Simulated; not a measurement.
Geometry optimisation: input, command and trajectory.

```yaml
crystal:
  lattice:
    - [2.9, 0.0, 0.0]
    - [-1.45, 2.511473671, 0.0]
    - [0.0, 0.0, 7.478]
  atoms:
    - { symbol: Re, position: [0.3333333333, 0.6666666667, 0.25] }
    - { symbol: Re, position: [0.6666666667, 0.3333333333, 0.75] }
    - { symbol: B, position: [0.3333333333, 0.6666666667, 0.548] }
    - { symbol: B, position: [0.6666666667, 0.3333333333, 0.048] }
    - { symbol: B, position: [0.3333333333, 0.6666666667, 0.952] }
    - { symbol: B, position: [0.6666666667, 0.3333333333, 0.452] }
basis:
  ecutwfc: 500
kpoints:
  mp_grid: { grid: [12, 12, 6] }
hamiltonian:
  xc: r2scan
scf:
  occupations: { method: gaussian, width: 0.1 }
output:
  forces: true
  stress: true
  eigenvalues: true
relax:
  adjacent_minimum: "off"
  f_tol: 0.01
  max_steps: 40
```

```bash
dft run input.yaml --threads 2 --pin off --max-ram 5120MiB --backend cpu --events-out ev --progress --plain --runs-dir out
```

Level of theory: DFT r2SCAN, scalar-relativistic, plane waves, PAW.

Of 3 frames 3 are shown, positions in Å and forces in eV/Å; the SCF threshold varies from step to step.

```xyz
6
Lattice="2.9000 0.0000 0.0000 -1.4500 2.5115 0.0000 0.0000 0.0000 7.4780" Properties=species:S:1:pos:R:3:forces:R:3 pbc="T T T" step=1 free_energy_over_end_meV_per_atom=0.01
Re    0.0000    1.6743    1.8695    0.0000    0.0000    0.0000
Re    1.4500    0.8372    5.6085    0.0000    0.0000    0.0000
B     0.0000    1.6743    4.0979    0.0000    0.0000   -0.0267
B     1.4500    0.8372    0.3589    0.0000    0.0000   -0.0267
B     0.0000    1.6743    7.1191    0.0000    0.0000    0.0267
B     1.4500    0.8372    3.3801    0.0000    0.0000    0.0267
6
Lattice="2.9000 0.0000 0.0000 -1.4500 2.5115 0.0000 0.0000 0.0000 7.4780" Properties=species:S:1:pos:R:3:forces:R:3 pbc="T T T" step=2 free_energy_over_end_meV_per_atom=0.00
Re    0.0000    1.6743    1.8695    0.0000    0.0000    0.0000
Re    1.4500    0.8372    5.6085    0.0000    0.0000    0.0000
B     0.0000    1.6743    4.0973    0.0000    0.0000   -0.0109
B     1.4500    0.8372    0.3583    0.0000    0.0000   -0.0109
B     0.0000    1.6743    7.1197    0.0000    0.0000    0.0109
B     1.4500    0.8372    3.3807    0.0000    0.0000    0.0109
6
Lattice="2.9000 0.0000 0.0000 -1.4500 2.5115 0.0000 0.0000 0.0000 7.4780" Properties=species:S:1:pos:R:3:forces:R:3 pbc="T T T" step=3 free_energy_over_end_meV_per_atom=0.00
Re    0.0000    1.6743    1.8695    0.0000    0.0000    0.0000
Re    1.4500    0.8372    5.6085    0.0000    0.0000    0.0000
B     0.0000    1.6743    4.0969    0.0000    0.0000   -0.0002
B     1.4500    0.8372    0.3579    0.0000    0.0000   -0.0002
B     0.0000    1.6743    7.1201    0.0000    0.0000    0.0002
B     1.4500    0.8372    3.3811    0.0000    0.0000    0.0002
```

The run took 21 s on 2 threads of Arm Neoverse V1, with other jobs on the host, peak memory 0.56 GiB.

Spin–orbit coupling is left out, which can shift energies with elements as heavy as these.